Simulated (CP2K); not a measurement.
CaF2:

```
Ca F
1.0
     3.74957    0.00000    0.00000
     0.00000    3.74957    0.00000
     0.00000    0.00000    3.02289
Ca F
1 2
Cartesian
  0.0000 0.0000 1.5114
  1.8748 0.0000 0.0000
  0.0000 1.8748 0.0000
```

The cell comes from a database or a generator and needn't be the stable form of this composition.

```yaml
Program: CP2K 2026.2
Task: relaxation of cell and atoms
Functional: LDA
Potentials_or_basis: GTH_POTENTIALS Ca GTH-PADE-q10, F GTH-PADE-q7; TZVP-MOLOPT-PBE-GTH basis
Density_cutoff: 10204 eV
k_mesh: 6 × 6 × 7
Occupations: fermi-dirac, width 0.1 eV
Spin: no spin polarisation
```

At the start: pressure -7.1 GPa; volume 14.17 Å³/atom.

Question: How do energy, volume and symmetry change on relaxing?

Answer: Over 9 steps the energy falls by 30.8 meV/atom and the volume is 12.91 Å³/atom (-8.9 %); space group P4/mmm (No. 123, to 0.05 Å).

Step by step:
| step | energy change (eV) | largest force (eV/Å) | volume (Å³) |
| --- | --- | --- | --- |
| 1 | 0.0000 | 0.0000 | 42.50 |
| 2 | -0.0089 | 0.0000 | 42.29 |
| 3 | -0.0845 | 0.0000 | 38.29 |
| 4 | -0.0871 | 0.0000 | 38.98 |
| 5 | -0.0876 | 0.0000 | 38.92 |
| 6 | -0.0917 | 0.0000 | 38.58 |
| 7 | -0.0924 | 0.0000 | 38.63 |
| 8 | -0.0925 | 0.0000 | 38.72 |
| 9 | -0.0925 | 0.0000 | 38.72 |

Final structure:
```
Ca F
1.0
     3.62444    0.00000    0.00000
     0.00000    3.62444    0.00000
     0.00000    0.00000    2.94740
Ca F
1 2
Cartesian
  0.0000 0.0000 1.4737
  1.8122 0.0000 0.0000
  0.0000 1.8122 0.0000
```

Caveat: the basis of atomic orbitals isn't converged, which shifts pressures, moduli and gaps.

Time and hardware: the LDA cell relaxation behind this (3 atoms in its input) took 2.5 min of wall time on one thread of Intel Xeon 6975P-C (Granite Rapids). Command: `OMP_NUM_THREADS=1 cp2k.psmp -i caf2_vcrelax.inp -o caf2_vcrelax.out`. The host was shared with other jobs, which can slow a run.
